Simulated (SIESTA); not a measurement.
## DySb under changes of volume

One of the cells (29.701 Å³/atom); the others are scaled copies at fixed shape and fractional positions:

```
Dy Sb
1.0
     0.00000    3.09687    3.09687
     3.09687    0.00000    3.09687
     3.09687    3.09687    0.00000
Dy Sb
1 1
Cartesian
  0.0000 0.0000 0.0000
  3.0969 3.0969 3.0969
```

```yaml
Program: SIESTA 5.4.2
Functional: PBE
Potentials_or_basis: PseudoDojo 0.4 standard with PseudoDojo 3+ lanthanides (4f in the core) (PBE files)
Basis: DZP (energy shift 0.002 Ry)
Grid_cutoff: 800 Ry
Energy_shift: 0.002 Ry
k_mesh: 8 × 8 × 8
Occupations: fermi-dirac, width 0.05 eV
Spin: collinear spin, ferromagnetic start
Starting_moments: "[5.0, 0.0] μB"
```

```tsv
volume (Å³/atom)	energy over the lowest point (meV/atom)	pressure (GPa)
27.372	41.05	6.1
27.954	?	?
28.536	9.48	2.7
29.701	0.00	0.0
30.283	2.31	-1.2
30.866	8.63	-2.3
```

Q: What does the run at 27.954 Å³/atom give?

A: Energy over the lowest point 22.12 meV/atom; pressure 4.3 GPa.

Worked out: A Birch-Murnaghan fit of order 3 (a polynomial in V^(-2/3)) to the other rows has its minimum at 29.69 Å³/atom with B0 = V·E''(V) = 63 GPa and B' = 4.2. It gives 22.21 meV/atom at 27.954 Å³/atom, against the run's 22.12, and -dE/dV = 4.3 GPa, against 4.3.

Energies are extrapolated to zero smearing.

Caveats: the magnetic or orbital state may not be the lowest; semicore shells carry a single zeta, which can move pressures by several GPa and volumes by a few percent; the basis of atomic orbitals isn't converged, which shifts pressures, moduli and gaps.

Run times: 6 timed runs behind this (PBE single point; inputs of 2 atoms) needed 2.4 to 2.7 min of wall time each (median 2.4 min), on one thread of Intel Xeon Platinum 8488C (Sapphire Rapids). Launch command of the longest: `siesta < DySb.fdf > DySb.out 2>&1`. The hosts were shared, so the times are rough.
